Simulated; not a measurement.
A relaxation of cell and atoms of Bi2Te2Se (R-3m) from a database of computed structures with a plane-wave code, at the level PBE-D3(BJ). The input holds the cell as the database lists it.

```yaml
crystal:
  lattice:
    - [2.1609687617, 1.2476358963, 10.5855712543]
    - [-2.1609687617, 1.2476358963, 10.5855712543]
    - [0.0, -2.4952717926, 10.5855712543]
  atoms:
    - { symbol: Bi, position: [0.60827876, 0.60827876, 0.60827876] }
    - { symbol: Bi, position: [0.39172124, 0.39172124, 0.39172124] }
    - { symbol: Te, position: [0.21959513, 0.21959513, 0.21959513] }
    - { symbol: Te, position: [0.78040487, 0.78040487, 0.78040487] }
    - { symbol: Se, position: [0.0, 0.0, 0.0] }
kpoints:
  mp_grid: { grid: [6, 6, 6] }
hamiltonian:
  xc: pbe
  dispersion: d3bj
scf:
  occupations: { method: fermi_dirac, width: 0.02 }
relax:
  f_tol: 0.005
  cell: {}
```

The output follows, shortened, with numbered blanks.
```
Functional definition: PBE
Crystal: 5 atoms, lattice volume = 171.239 Å³
[1]
Bands: 47, of which v1, the nominal top of the filled ones, is band 39 counted from 1 (38 counted from 0)
Symmetry: 12 space group operations
Space group: R-3m (ITA 166)
[2]
preconditioner: auto → Resta (q_TF=auto, 2.393 Å⁻¹)  ε∞=4.0  [σ=0.020 eV  ℏωp=15.0 eV]
relax step 1: F+E_penalty+E_count = -44225.64150251 eV  max|allowed force component| = 1.304e-1 eV/Å  Δτ_max = 0.0000 Å  P = -1.116 GPa  Ω = 171.239 Å³
--- Relaxed structure (6 steps of the walk, 6 accepted, 1 SCFs on fresh bases) ---
[3]
```

Problem. Fill in the blanks. They hold the relaxed structure, cutoff and plane waves at Γ, the count of irreducible k points.

Solution.
```
[1]
Basis set: ecut = 420 eV, 3335 PW (Γ), FFT grids on a1−a3, a2−a3, a3
[2]
k-points: 32 of 216
[3]
  F+E_penalty+E_count = -44225.72864321 eV   max|allowed force component| = 9.784e-4 eV/Å
  cell:  # Å, volume = 158.5905 Å³
    - [2.148955, 1.240700, 9.913612]
    - [-2.148955, 1.240700, 9.913612]
    - [0.000000, -2.481399, 9.913612]
  atoms:
    - { symbol: Bi, position: [0.605078, 0.605078, 0.605078] }
    - { symbol: Bi, position: [0.394922, 0.394922, 0.394922] }
    - { symbol: Te, position: [0.212122, 0.212122, 0.212122] }
    - { symbol: Te, position: [0.787878, 0.787878, 0.787878] }
    - { symbol: Se, position: [0.000000, 0.000000, 0.000000] }
```
The trailing digits, and the zero of the energies, depend on the potentials and thresholds.

The walk took 6 steps, besides SCFs solved again on a fresh basis, and changed the volume by -7.4 %. The last SCF, on a fresh basis, lies 17.4 meV an atom below the first. At the end: space group R-3m (No. 166), trigonal; a = 4.298 Å, c = 29.741 Å in the conventional setting, 31.72 Å³ an atom. Around Bi lie 3 Te at 3.05 Å and 3 Se at 3.08 Å; around Te lie 3 Bi at 3.05 Å; around Se lie 6 Bi at 3.08 Å.

Command: `dft run input.yaml --threads 4 --pin off --max-ram 5529MiB --backend cpu --events-out ev --progress --plain --runs-dir out`.

Problem. It took 17 s on 4 threads of Arm Neoverse V2, on a shared host, load about 0.3 per core. What peak of host memory did it reach?

Solution. About 0.66 GiB.

(Simulation; spin polarisation is off.)
